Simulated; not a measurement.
**Ga2AsP: an axial (c/a) deformation path**

One table from this session's results is given with a row withheld; the runs are named, their logs left out.

Method: DFT PBEsol, scalar-relativistic, plane waves, PAW.

1 further run of the same task is left out (set aside as unsound or not needed).

**The starting structure**

The structure is trigonal, space group R3m (No. 160). The conventional cell has a = 3.930 Å, b = 3.930 Å, c = 19.252 Å, α = 90.00°, β = 90.00°, γ = 120.00°. Around Ga (site symmetry 3m) lie 3 P at 2.39 Å and 1 As at 2.45 Å. Ga (site symmetry 3m) is surrounded by 1 P at 2.36 Å and 3 As at 2.42 Å. P (site symmetry 3m) has 4 Ga at 2.36 to 2.39 Å in its first shell of neighbours. Around As (site symmetry 3m) lie 4 Ga at 2.42 to 2.45 Å.

As a file:

```
CELL_PARAMETERS angstrom
1.96511 1.13456 6.41726
-1.96511 1.13456 6.41726
0.00000 -2.26911 6.41726
ATOMIC_POSITIONS crystal
Ga 0.99756 0.99756 0.99756
Ga 0.50249 0.50249 0.50249
P 0.62502 0.62502 0.62502
As 0.12493 0.12493 0.12493
```

It goes back to an entry of the Materials Project, which need not be the stable form.

No relaxation comes first: the listed cell is the starting point.

**The reference cell**

The reference gives a free energy of -13040.8781 eV, pressure -0.40 GPa, largest force 0.025 eV/Å and gap on the mesh 0.93 eV. It was computed beforehand with the settings of the runs below.

The first run:

At fixed volume and fractional coordinates, lengths along (0.000, 0.000, 1.000) are scaled against those across it; ρ is that ratio over its starting value.

input.yaml reads:

```yaml
crystal:
  lattice:
    - [2.0745015624, 1.1977140354, 5.7583215899]
    - [-2.0745015624, 1.1977140354, 5.7583215899]
    - [0.0, -2.3954280709, 5.7583215899]
  atoms:
    - { symbol: Ga, position: [0.9975557, 0.9975557, 0.9975557] }
    - { symbol: Ga, position: [0.50249104, 0.50249104, 0.50249104] }
    - { symbol: P, position: [0.62501978, 0.62501978, 0.62501978] }
    - { symbol: As, position: [0.12493347, 0.12493347, 0.12493347] }
basis:
  ecutwfc: 420
kpoints:
  mp_grid: { grid: [12, 12, 12] }
hamiltonian:
  xc: pbesol
scf:
  occupations: { method: gaussian, width: 0.05 }
output:
  forces: true
  stress: true
  eigenvalues: true
```

Run with:

```
$ dft run input.yaml --threads 1 --pin off --max-ram 2560MiB --backend cpu --events-out ev --progress --plain --runs-dir out
```

Among the steps run: Point ρ = 0.850; At ρ = 1.200; Point ρ = 0.920; At ρ = 1.100; Point ρ = 0.960; ρ = 1.050; Point ρ = 0.800; ρ = 1.300.

One table of the session follows, with a row left open; its other results are not shown here.

The scan, with free energies counted from the undisturbed cell:

```
    ρ  ΔE (meV/atom)  pressure (GPa)  gap on the mesh (eV)
0.800          445.4             7.1                  0.00
0.850              ?               ?                     ?
0.920           55.2             0.6                  0.54
0.960           12.9            -0.2                  0.81
1.000            0.0            -0.4                  0.93
1.050           16.2            -0.1                  0.81
1.100           59.9             0.7                  0.50
1.200          204.1             3.3                  0.00
1.300          387.9             6.5                  0.00
```

Estimate the missing values for ρ = 0.850.

Worked estimate for «ΔE (meV/atom)». A straight line through the neighbours (0.800, 445.4) and (0.920, 55.2) gives 445.4 + (55.2 − 445.4) × (0.850 − 0.800) / (0.920 − 0.800) = 282.8; a parabola fitted to 3 rows on both sides gives 234.8.

The run gave: ΔE (meV/atom): 224.0; pressure (GPa): 3.4; gap on the mesh (eV): 0.15. In «ΔE (meV/atom)» the line misses by +58.8 and the parabola by +10.8.

Where the gap reads zero, the mesh chosen for the insulator is on the coarse side.

Timing: 9 of the runs behind this (PBEsol single point; inputs of 4 atoms) took 34 to 66 s of wall time each (median 43 s), on one thread of Intel Xeon at 2.7 GHz. The hosts were shared, so the times are rough. The program was a development build.
